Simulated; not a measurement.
## AlPd: input, output and frames of a trajectory

Theory: DFT PBE, scalar-relativistic, plane waves, PAW. Settings: plane waves to 420 eV, k-mesh 2×2×2 (shifted by 0.5, 0.5, 0.5 steps), Fermi–Dirac smearing 0.05 eV. The mesh is coarse. No spin polarisation.

16 atoms, starting at 1.00 times the perfect crystal's volume (space group Pm-3m, the cell as given, not relaxed at this level); Langevin thermostat and barostat at 200 K (friction 0.05 fs⁻¹), target pressure 0 GPa; 62 steps of 1.5 fs. The run is short and not equilibrated. The steps keep the starting cell's plane waves.

The run converged.

The run took 94 s on 4 threads of Intel(R) Xeon(R) Platinum 8559C (Emerald Rapids) (shared host), peak memory 0.9 GiB.

Command:
```bash
dft run input.yaml --threads 4 --pin off --max-ram 5120MiB --backend cpu --events-out ev --progress --plain --runs-dir out
```

Input:
```yaml
crystal:
  lattice:
    - [0.0, 0.0, 6.10105096]
    - [6.10105096, 0.0, 0.0]
    - [0.0, 6.10105096, 0.0]
  atoms:
    - { symbol: Al, position: [0.0, 0.0, 0.0] }
    - { symbol: Al, position: [0.5, 0.0, 0.0] }
    - { symbol: Al, position: [0.0, 0.0, 0.5] }
    - { symbol: Al, position: [0.5, 0.0, 0.5] }
    - { symbol: Al, position: [0.0, 0.5, 0.0] }
    - { symbol: Al, position: [0.5, 0.5, 0.0] }
    - { symbol: Al, position: [0.0, 0.5, 0.5] }
    - { symbol: Al, position: [0.5, 0.5, 0.5] }
    - { symbol: Pd, position: [0.25, 0.25, 0.25] }
    - { symbol: Pd, position: [0.75, 0.25, 0.25] }
    - { symbol: Pd, position: [0.25, 0.25, 0.75] }
    - { symbol: Pd, position: [0.75, 0.25, 0.75] }
    - { symbol: Pd, position: [0.25, 0.75, 0.25] }
    - { symbol: Pd, position: [0.75, 0.75, 0.25] }
    - { symbol: Pd, position: [0.25, 0.75, 0.75] }
    - { symbol: Pd, position: [0.75, 0.75, 0.75] }
basis:
  ecutwfc: 420
kpoints:
  mp_grid: { grid: [2, 2, 2], shift: [0.5, 0.5, 0.5] }
hamiltonian:
  xc: pbe
scf:
  occupations: { method: fermi_dirac, width: 0.05 }
  lower_state_search: "off"
  convergence: { dr2_threshold: 1.0e-07 }
output:
  forces: true
  stress: true
md:
  timestep: 1.5
  n_steps: 62
  ensemble: npt_langevin
  temperature: 200.0
  initial_velocities: maxwell_boltzmann
  seed: 31164
  friction: 0.05
  pressure: 0.0
```

Output (its end):
```
...
Fermi energy:    14.949066 eV
--- Per-component energies (eV) ---
  E_band       = -1680.692279
  E_kinetic    = 4314.555311
  E_local      = -19880.267645  (includes V_loc(G=0)·N_el)
  E_nonlocal   = 1805.920724
  E_hartree    = 8343.897480
  E_xc         = -1680.572012
  E_vxc        = -1942.881868  (∫ρ·V_xc dr)
  E_paw        = -33740.011265  (= ΣΔE_a)
  E_vpaw       = -2665.815399  (= ΣTr[D̂ρ^β])
  E_aug_tail   = 0.001660  (compensation charges beyond the density's cutoff)
  E_ewald      = -19258.328881
  E_smearing   = -0.222652  (= −TS)
  E_closure    = 0.000000  (closes the sum)
  Σ components = -60095.027280   (vs F -60095.027280, Δ=0.00e0)
--- Forces (eV/Å), atoms counted from 1 ---
  atom   1  Al     0.22344335     0.04910219    -0.29771324
  atom   2  Al    -0.52041948     0.01027869     0.20716324
  atom   3  Al     0.49536340     0.00558649    -0.36941935
  atom   4  Al    -0.09445819     0.14273045     0.51304988
  atom   5  Al    -0.44454213     0.00518548     0.47503448
  atom   6  Al    -0.29948102     0.40435548    -0.12039858
  atom   7  Al    -0.32699700     0.14514142     0.21905138
  atom   8  Al     0.15250184    -0.03124183     0.24489620
  atom   9  Pd     0.37659032    -0.40159906    -0.84325746
  atom  10  Pd    -0.32052743    -0.19616097     0.30809335
  atom  11  Pd     0.15194860     0.03151348    -0.25229028
  atom  12  Pd    -0.18967711     0.21014896    -0.01568207
  atom  13  Pd     0.07374058    -0.04714666     0.11883397
  atom  14  Pd     0.26623669    -0.18826900    -0.05577625
  atom  15  Pd    -0.05254728     0.14355151     0.34401110
  atom  16  Pd     0.50882476    -0.28317544    -0.47559558
  max |Σ_I F_I| component: 1.20e-6 eV/Å
--- Stress (GPa, compression-positive) ---
        0.738491      -0.246560      -0.152332
       -0.246560       2.305021      -0.110732
       -0.152332      -0.110732       1.900554
  P = ⅓ Tr σ = 1.6480 GPa (16.480 kbar)
--- MD trajectory: 62 steps, t = 0.0 → 93.0 fs ---
  final state: T = 159.4 K   F+E_penalty+E_count = -60095.02712996 eV   E_kin = 0.329650 eV
  conserved energy: peak-to-peak 4.434e-4 eV (2.772e-5 eV/atom) over 93.0 fs
  cell: V = 233.5912 Å³ at the end; means of 63 rows, the approach among them: V = 236.1032 Å³, P_inst = 0.0253 GPa
  mean static stress (GPa): xx -0.2637  yy -0.0302  zz -0.1437  yz 0.0427  xz -0.0621  xy -0.0512
  the result is of one more SCF, on plane waves selected at the last cell: its energy does not rank with the rows'
```

Frames along the run (Å, eV/Å; dE is the potential energy from the first frame):

```xyz
16
Lattice="0.000 0.000 6.101 6.101 0.000 0.000 0.000 6.101 0.000" Properties=species:S:1:pos:R:3:forces:R:3 pbc="T T T" time_fs=0.00 dE_eV=0.0000 T_K=188
Al    0.000    0.000    0.000    0.000    0.000    0.000
Al    0.000    0.000    3.051    0.000    0.000    0.000
Al    0.000    3.051    0.000    0.000    0.000    0.000
Al    0.000    3.051    3.051    0.000    0.000    0.000
Al    3.051    0.000    0.000    0.000    0.000    0.000
Al    3.051    0.000    3.051    0.000    0.000    0.000
Al    3.051    3.051    0.000    0.000    0.000    0.000
Al    3.051    3.051    3.051    0.000    0.000    0.000
Pd    1.525    1.525    1.525    0.000    0.000    0.000
Pd    1.525    1.525    4.576    0.000    0.000    0.000
Pd    1.525    4.576    1.525    0.000    0.000    0.000
Pd    1.525    4.576    4.576    0.000    0.000    0.000
Pd    4.576    1.525    1.525    0.000    0.000    0.000
Pd    4.576    1.525    4.576    0.000    0.000    0.000
Pd    4.576    4.576    1.525    0.000    0.000    0.000
Pd    4.576    4.576    4.576    0.000    0.000    0.000
16
Lattice="0.000 0.000 6.111 6.111 0.000 0.000 0.000 6.111 0.000" Properties=species:S:1:pos:R:3:forces:R:3 pbc="T T T" time_fs=7.50 dE_eV=-0.0023 T_K=207
Al   -0.010    0.019    0.003    0.089   -0.149   -0.067
Al    0.007    0.003    3.071   -0.027   -0.018   -0.025
Al    0.027    3.037   -0.042   -0.170    0.148    0.282
Al   -0.013    3.032    3.067    0.034    0.143   -0.121
Al    3.061    0.030    0.009   -0.072   -0.186   -0.084
Al    3.039    0.002    3.032    0.085    0.011    0.162
Al    3.056    3.063   -0.020    0.014   -0.015    0.202
Al    3.056    3.056    3.087    0.030   -0.014   -0.252
Pd    1.517    1.530    1.533    0.010    0.086   -0.024
Pd    1.542    1.533    4.586    0.011   -0.165   -0.035
Pd    1.537    4.576    1.541   -0.067   -0.066   -0.101
Pd    1.529    4.572    4.580   -0.063    0.215    0.049
Pd    4.588    1.507    1.520    0.015    0.195    0.065
Pd    4.572    1.547    4.579   -0.013   -0.146   -0.016
Pd    4.578    4.587    1.533    0.045   -0.091   -0.060
Pd    4.580    4.591    4.584    0.080    0.051    0.024
16
Lattice="0.000 0.000 6.144 6.144 0.000 0.000 0.000 6.144 0.000" Properties=species:S:1:pos:R:3:forces:R:3 pbc="T T T" time_fs=15.00 dE_eV=-0.0043 T_K=152
Al   -0.012    0.021    0.003    0.128   -0.168   -0.096
Al    0.000    0.003    3.095    0.037   -0.029    0.000
Al    0.046    3.034   -0.060   -0.278    0.236    0.405
Al   -0.033    3.015    3.088    0.118    0.312   -0.169
Al    3.097    0.052    0.049   -0.223   -0.318   -0.345
Al    3.050    0.013    3.015    0.087   -0.053    0.393
Al    3.060    3.091   -0.030    0.104   -0.068    0.313
Al    3.070    3.082    3.122    0.058   -0.053   -0.363
Pd    1.519    1.545    1.550   -0.037    0.125   -0.036
Pd    1.560    1.542    4.616    0.037   -0.330   -0.082
Pd    1.556    4.594    1.558   -0.153   -0.102   -0.113
Pd    1.543    4.586    4.613   -0.128    0.404   -0.001
Pd    4.610    1.498    1.519    0.111    0.358    0.117
Pd    4.581    1.569    4.602   -0.029   -0.231    0.018
Pd    4.605    4.616    1.544    0.072   -0.176   -0.053
Pd    4.608    4.612    4.614    0.096    0.093    0.012
16
Lattice="0.000 0.000 6.170 6.170 0.000 0.000 0.000 6.170 0.000" Properties=species:S:1:pos:R:3:forces:R:3 pbc="T T T" time_fs=21.00 dE_eV=0.0243 T_K=143
Al   -0.011    0.020    0.000    0.147   -0.130   -0.100
Al    0.000   -0.007    3.118    0.050    0.035   -0.011
Al    0.051    3.035   -0.067   -0.290    0.273    0.417
Al   -0.049    3.015    3.100    0.186    0.355   -0.152
Al    3.121    0.066    0.065   -0.302   -0.385   -0.427
Al    3.062    0.023    3.007    0.073   -0.090    0.490
Al    3.064    3.100   -0.029    0.152   -0.034    0.338
Al    3.100    3.109    3.143   -0.022   -0.091   -0.414
Pd    1.519    1.565    1.561   -0.043    0.100   -0.014
Pd    1.577    1.544    4.633    0.003   -0.359   -0.110
Pd    1.564    4.615    1.570   -0.144   -0.135   -0.123
Pd    1.557    4.594    4.640   -0.154    0.471   -0.036
Pd    4.627    1.499    1.522    0.182    0.393    0.136
Pd    4.590    1.586    4.628    0.011   -0.279    0.007
Pd    4.633    4.646    1.545    0.046   -0.211   -0.029
Pd    4.629    4.633    4.637    0.104    0.088    0.027
16
Lattice="0.000 0.000 6.195 6.195 0.000 0.000 0.000 6.195 0.000" Properties=species:S:1:pos:R:3:forces:R:3 pbc="T T T" time_fs=28.50 dE_eV=0.0845 T_K=141
Al   -0.015    0.026    0.015    0.208   -0.105   -0.194
Al    0.011   -0.030    3.145    0.034    0.160   -0.039
Al    0.060    3.053   -0.067   -0.315    0.222    0.377
Al   -0.046    3.010    3.110    0.142    0.408   -0.123
Al    3.145    0.080    0.071   -0.386   -0.446   -0.480
Al    3.078    0.031    3.001    0.035   -0.115    0.576
Al    3.074    3.104   -0.025    0.176    0.026    0.344
Al    3.127    3.135    3.145   -0.060   -0.114   -0.375
Pd    1.526    1.589    1.572   -0.058    0.050   -0.013
Pd    1.594    1.550    4.647   -0.058   -0.393   -0.110
Pd    1.570    4.641    1.573   -0.119   -0.162   -0.121
Pd    1.575    4.602    4.664   -0.161    0.526   -0.043
Pd    4.637    1.501    1.526    0.279    0.455    0.178
Pd    4.594    1.603    4.648    0.117   -0.279   -0.008
Pd    4.657    4.685    1.547    0.043   -0.291    0.005
Pd    4.645    4.653    4.656    0.122    0.057    0.027
16
Lattice="0.000 0.000 6.205 6.205 0.000 0.000 0.000 6.205 0.000" Properties=species:S:1:pos:R:3:forces:R:3 pbc="T T T" time_fs=36.00 dE_eV=0.1335 T_K=157
Al   -0.005    0.042    0.027    0.183   -0.133   -0.265
Al    0.038   -0.054    3.164   -0.087    0.269   -0.091
Al    0.068    3.058   -0.066   -0.342    0.199    0.344
Al   -0.044    3.008    3.105    0.082    0.430   -0.071
Al    3.158    0.084    0.071   -0.464   -0.474   -0.535
Al    3.082    0.044    2.993    0.040   -0.186    0.634
Al    3.089    3.097   -0.011    0.115    0.111    0.271
Al    3.123    3.146    3.123    0.008   -0.088   -0.249
Pd    1.527    1.604    1.587   -0.074    0.017   -0.058
Pd    1.608    1.559    4.645   -0.089   -0.400   -0.077
Pd    1.570    4.660    1.565   -0.083   -0.195   -0.139
Pd    1.571    4.607    4.678   -0.074    0.498   -0.006
Pd    4.634    1.495    1.523    0.403    0.507    0.216
Pd    4.592    1.615    4.653    0.189   -0.271   -0.028
Pd    4.666    4.704    1.544    0.057   -0.310    0.058
Pd    4.646    4.662    4.660    0.136    0.025   -0.004
16
Lattice="0.000 0.000 6.208 6.208 0.000 0.000 0.000 6.208 0.000" Properties=species:S:1:pos:R:3:forces:R:3 pbc="T T T" time_fs=43.50 dE_eV=0.1575 T_K=228
Al   -0.002    0.040    0.008    0.160   -0.065   -0.200
Al    0.073   -0.075    3.154   -0.258    0.366   -0.050
Al    0.059    3.061   -0.048   -0.295    0.145    0.243
Al   -0.032    3.024    3.085   -0.019    0.368    0.058
Al    3.169    0.075    0.068   -0.519   -0.441   -0.550
Al    3.083    0.064    2.981    0.060   -0.326    0.690
Al    3.104    3.085    0.000    0.035    0.203    0.208
Al    3.102    3.143    3.098    0.122   -0.009   -0.125
Pd    1.527    1.614    1.606   -0.114   -0.054   -0.199
Pd    1.627    1.561    4.651   -0.192   -0.361   -0.054
Pd    1.561    4.677    1.555    0.008   -0.237   -0.186
Pd    1.556    4.602    4.686    0.016    0.449    0.021
Pd    4.629    1.488    1.524    0.535    0.516    0.185
Pd    4.590    1.628    4.648    0.274   -0.281   -0.062
Pd    4.666    4.698    1.538    0.041   -0.251    0.101
Pd    4.636    4.672    4.656    0.147   -0.021   -0.080
16
Lattice="0.000 0.000 6.205 6.205 0.000 0.000 0.000 6.205 0.000" Properties=species:S:1:pos:R:3:forces:R:3 pbc="T T T" time_fs=49.50 dE_eV=0.1666 T_K=206
Al    0.019    0.025   -0.013    0.060    0.047   -0.096
Al    0.089   -0.089    3.144   -0.342    0.430   -0.021
Al    0.040    3.057   -0.030   -0.203    0.121    0.149
Al   -0.014    3.046    3.064   -0.131    0.289    0.179
Al    3.176    0.057    0.060   -0.545   -0.341   -0.509
Al    3.083    0.067    2.973    0.059   -0.384    0.715
Al    3.107    3.061   -0.003    0.008    0.305    0.219
Al    3.090    3.144    3.085    0.199    0.018   -0.051
Pd    1.527    1.623    1.626   -0.123   -0.155   -0.333
Pd    1.637    1.563    4.659   -0.279   -0.346   -0.080
Pd    1.555    4.680    1.547    0.068   -0.254   -0.215
Pd    1.551    4.597    4.690    0.057    0.389    0.021
Pd    4.620    1.486    1.528    0.612    0.470    0.128
Pd    4.593    1.630    4.636    0.337   -0.292   -0.089
Pd    4.659    4.687    1.524    0.052   -0.216    0.136
Pd    4.624    4.680    4.655    0.172   -0.080   -0.154
16
Lattice="0.000 0.000 6.204 6.204 0.000 0.000 0.000 6.204 0.000" Properties=species:S:1:pos:R:3:forces:R:3 pbc="T T T" time_fs=57.00 dE_eV=0.1678 T_K=191
Al    0.042    0.003   -0.041   -0.024    0.175    0.013
Al    0.108   -0.095    3.123   -0.438    0.443    0.063
Al    0.023    3.047   -0.002   -0.104    0.126   -0.031
Al   -0.010    3.081    3.038   -0.196    0.176    0.324
Al    3.189    0.032    0.029   -0.590   -0.159   -0.333
Al    3.092    0.042    2.982    0.032   -0.295    0.604
Al    3.112    3.052   -0.007   -0.007    0.297    0.220
Al    3.085    3.149    3.080    0.272    0.015   -0.045
Pd    1.525    1.632    1.648   -0.022   -0.287   -0.446
Pd    1.644    1.567    4.655   -0.350   -0.324   -0.052
Pd    1.546    4.677    1.540    0.153   -0.230   -0.258
Pd    1.559    4.591    4.689    0.028    0.326    0.027
Pd    4.614    1.487    1.530    0.554    0.370    0.080
Pd    4.601    1.628    4.618    0.393   -0.265   -0.073
Pd    4.658    4.688    1.507    0.058   -0.201    0.175
Pd    4.618    4.687    4.662    0.242   -0.165   -0.269
16
Lattice="0.000 0.000 6.202 6.202 0.000 0.000 0.000 6.202 0.000" Properties=species:S:1:pos:R:3:forces:R:3 pbc="T T T" time_fs=64.50 dE_eV=0.1540 T_K=188
Al    0.053    0.022   -0.042   -0.053    0.102    0.001
Al    0.112   -0.076    3.098   -0.474    0.339    0.176
Al    0.005    3.049    0.017    0.003    0.115   -0.166
Al   -0.019    3.113    3.011   -0.188    0.090    0.470
Al    3.187    0.023   -0.013   -0.547   -0.064   -0.083
Al    3.082    0.007    2.994    0.096   -0.131    0.465
Al    3.115    3.037   -0.017   -0.031    0.341    0.273
Al    3.093    3.138    3.072    0.260    0.079   -0.038
Pd    1.518    1.636    1.668    0.095   -0.324   -0.526
Pd    1.642    1.574    4.652   -0.403   -0.301   -0.071
Pd    1.539    4.671    1.530    0.209   -0.201   -0.291
Pd    1.570    4.591    4.690   -0.052    0.307   -0.001
Pd    4.615    1.489    1.529    0.381    0.222    0.072
Pd    4.615    1.630    4.609    0.407   -0.264   -0.091
Pd    4.661    4.685    1.496   -0.013   -0.106    0.167
Pd    4.618    4.691    4.666    0.309   -0.203   -0.355
16
Lattice="0.000 0.000 6.205 6.205 0.000 0.000 0.000 6.205 0.000" Properties=species:S:1:pos:R:3:forces:R:3 pbc="T T T" time_fs=72.00 dE_eV=0.1715 T_K=194
Al    0.055    0.045   -0.029   -0.038    0.008   -0.055
Al    0.123   -0.055    3.093   -0.532    0.209    0.224
Al   -0.015    3.061    0.050    0.105    0.089   -0.351
Al   -0.020    3.124    2.994   -0.225    0.117    0.617
Al    3.183    0.024   -0.055   -0.490   -0.002    0.160
Al    3.089   -0.036    3.027    0.081    0.104    0.283
Al    3.116    3.041   -0.017   -0.038    0.284    0.283
Al    3.111    3.148    3.058    0.204    0.029    0.032
Pd    1.508    1.643    1.683    0.283   -0.379   -0.567
Pd    1.640    1.582    4.649   -0.390   -0.251   -0.056
Pd    1.536    4.669    1.528    0.234   -0.133   -0.298
Pd    1.580    4.593    4.697   -0.154    0.291   -0.007
Pd    4.617    1.489    1.529    0.209    0.098    0.087
Pd    4.628    1.639    4.607    0.387   -0.231   -0.088
Pd    4.660    4.691    1.494   -0.035    0.004    0.158
Pd    4.627    4.692    4.685    0.397   -0.239   -0.424
16
Lattice="0.000 0.000 6.200 6.200 0.000 0.000 0.000 6.200 0.000" Properties=species:S:1:pos:R:3:forces:R:3 pbc="T T T" time_fs=78.00 dE_eV=0.1798 T_K=213
Al    0.052    0.049   -0.001   -0.014    0.003   -0.159
Al    0.124   -0.043    3.097   -0.550    0.141    0.198
Al   -0.028    3.065    0.062    0.179    0.069   -0.408
Al   -0.027    3.133    2.986   -0.228    0.118    0.666
Al    3.168    0.031   -0.083   -0.437    0.025    0.312
Al    3.103   -0.063    3.059    0.013    0.257    0.114
Al    3.123    3.044   -0.019   -0.128    0.231    0.300
Al    3.117    3.157    3.045    0.164   -0.027    0.089
Pd    1.500    1.647    1.693    0.369   -0.401   -0.608
Pd    1.631    1.584    4.631   -0.366   -0.213    0.017
Pd    1.537    4.662    1.525    0.238   -0.089   -0.280
Pd    1.581    4.595    4.696   -0.216    0.265    0.013
Pd    4.610    1.486    1.525    0.137    0.032    0.111
Pd    4.627    1.647    4.602    0.390   -0.237   -0.088
Pd    4.645    4.691    1.489   -0.022    0.076    0.177
Pd    4.624    4.683    4.693    0.470   -0.249   -0.454
16
Lattice="0.000 0.000 6.180 6.180 0.000 0.000 0.000 6.180 0.000" Properties=species:S:1:pos:R:3:forces:R:3 pbc="T T T" time_fs=85.50 dE_eV=0.1824 T_K=146
Al    0.026    0.047    0.035    0.123    0.040   -0.309
Al    0.110   -0.031    3.087   -0.535    0.071    0.193
Al   -0.048    3.057    0.068    0.314    0.045   -0.422
Al   -0.043    3.144    2.989   -0.162    0.063    0.616
Al    3.139    0.042   -0.109   -0.386    0.040    0.468
Al    3.117   -0.080    3.081   -0.095    0.355   -0.034
Al    3.125    3.037   -0.020   -0.259    0.186    0.290
Al    3.117    3.156    3.023    0.116   -0.060    0.179
Pd    1.492    1.644    1.702    0.381   -0.375   -0.707
Pd    1.614    1.585    4.593   -0.349   -0.194    0.162
Pd    1.535    4.636    1.522    0.221   -0.027   -0.271
Pd    1.568    4.594    4.685   -0.232    0.227    0.024
Pd    4.591    1.482    1.522    0.075   -0.017    0.135
Pd    4.621    1.644    4.582    0.349   -0.237   -0.076
Pd    4.623    4.679    1.472   -0.062    0.138    0.243
Pd    4.610    4.660    4.692    0.502   -0.256   -0.491
16
Lattice="0.000 0.000 6.159 6.159 0.000 0.000 0.000 6.159 0.000" Properties=species:S:1:pos:R:3:forces:R:3 pbc="T T T" time_fs=93.00 dE_eV=0.2076 T_K=159
Al    0.008    0.051    0.034    0.223    0.049   -0.298
Al    0.100   -0.026    3.068   -0.520    0.010    0.207
Al   -0.080    3.053    0.062    0.495    0.006   -0.369
Al   -0.058    3.130    3.001   -0.095    0.143    0.513
Al    3.129    0.057   -0.107   -0.444    0.005    0.475
Al    3.141   -0.088    3.090   -0.299    0.404   -0.120
Al    3.116    3.027   -0.012   -0.327    0.145    0.219
Al    3.099    3.146    3.010    0.153   -0.031    0.245
Pd    1.481    1.647    1.706    0.377   -0.402   -0.843
Pd    1.605    1.578    4.558   -0.320   -0.196    0.308
Pd    1.534    4.613    1.515    0.152    0.031   -0.252
Pd    1.549    4.594    4.683   -0.190    0.210   -0.016
Pd    4.574    1.480    1.526    0.074   -0.047    0.119
Pd    4.614    1.630    4.565    0.266   -0.188   -0.056
Pd    4.601    4.668    1.455   -0.053    0.144    0.344
Pd    4.589    4.637    4.676    0.509   -0.283   -0.476
```